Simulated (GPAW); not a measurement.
The system is MnNi3.

```
Ni Mn
1.0
     3.59300    0.00000    0.00000
     0.00000    3.59300    0.00000
     0.00000    0.00000    3.59300
Ni Mn
3 1
Direct
  0.50000 0.50000 0.00000
  0.50000 0.00000 0.50000
  0.00000 0.50000 0.50000
  0.00000 0.00000 0.00000
```

Base run:

```yaml
Program: GPAW 26.7.0
Functional: PBEsol
Potentials_or_basis: PAW data sets generated in the run's folder for this functional
Cutoff: 600 eV
Basis: pw
k_mesh: 6 × 6 × 6
Occupations: fermi-dirac, width 0.05 eV
Spin: collinear spin, ferromagnetic start
Starting_moments: "[1.0, 1.0, 1.0, 4.0] μB"
Hubbard_terms: Mn d U = 2 eV
```

Its results: pressure -5.9 GPa; net moment 5.20 μB per cell; site moments Ni +0.51; Mn +3.70 μB.

The run is repeated on the same cell with these changes: hubbard terms from Mn d U = 2 eV to none. What comes out?

Pressure -11.3 GPa; net moment 4.76 μB per cell; site moments Ni +0.53; Mn +3.16 μB.

Caveats: the stock nickel data set gives pressures a few GPa off other programs; the U is typed as a test and isn't derived for this compound (some runs).

Not every run made on this cell is shown here.

Wall time of the runs with 4 atoms in the input: PBEsol+U band structure, 2.1 min; PBEsol band structure, 2.3 min. They ran on one thread of Intel Xeon 6975P-C (Granite Rapids). This isn't a like-for-like benchmark. The hosts were shared, so the times are rough.
